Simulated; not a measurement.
## What DFT gives for VCu3Se4

```yaml
crystal:
  lattice:
    - [5.53487, 0.00000, 0.00000]
    - [0.00000, 5.53487, 0.00000]
    - [0.00000, 0.00000, 5.53487]
  atoms:
    - { symbol: Cu, position: [0.00000, 0.50000, 0.50000] }
    - { symbol: Cu, position: [0.50000, 0.00000, 0.50000] }
    - { symbol: Cu, position: [0.50000, 0.50000, 0.00000] }
    - { symbol: V, position: [0.50000, 0.50000, 0.50000] }
    - { symbol: Se, position: [0.25540, 0.25540, 0.25540] }
    - { symbol: Se, position: [0.25540, 0.74460, 0.74460] }
    - { symbol: Se, position: [0.74460, 0.74460, 0.25540] }
    - { symbol: Se, position: [0.74460, 0.25540, 0.74460] }
```

Method: PBE, no spin polarisation; PAW, plane waves to 420 eV, 6×6×6 Γ-centred mesh, fermi-dirac occupations (width 0.1 eV), atoms fixed.

Task: What is the character of the valence top and the conduction bottom?

Result: Within 0.7 eV of the edges, the states project mainly on Se p (48 %) and Cu d (37 %) below the gap and on V d (59 %) and Se p (27 %) above it.

Task: Describe some of the short contacts.

Result: V–Se at 2.34 Å: least valence density 0.59 e/Å³ and ELF 0.45 there. Cu–Se at 2.38 Å: least valence density 0.48 e/Å³ and ELF 0.26 there. Cu–V at 2.77 Å: least valence density 0.23 e/Å³ and ELF 0.23 there. These are pseudo-fields; inside the PAW spheres they differ from the all-electron ones.

Task: What is the formation energy?

Result: -0.48 eV an atom against the elements' usual phases (free molecules for gases, crystals otherwise, with no correction for O₂ or N₂), so it is bound against them; other compounds may still compete. Relaxing would lower it.

Task: Where is the largest force?

Result: The largest is on Se5 (and as large on other atoms): 0.35 eV/Å, components (-0.20, -0.20, -0.20). It makes 180° with the line to a nearest neighbour, V4 at 2.34 Å, pointing away from it.

Task: Metal or insulator? Give the gap.

Result: The gap is 0.85 eV, indirect (the least direct gap found is 1.23 eV). A semilocal functional usually gives too small a gap.

Origin: a database entry at a rescaled volume. Caveats: no spin polarisation, so a magnetic state may lie lower.

Timing: the run behind this (8 atoms in its input) took 3.1 min (wall time) on one thread (processor not recorded). The program was a development build.
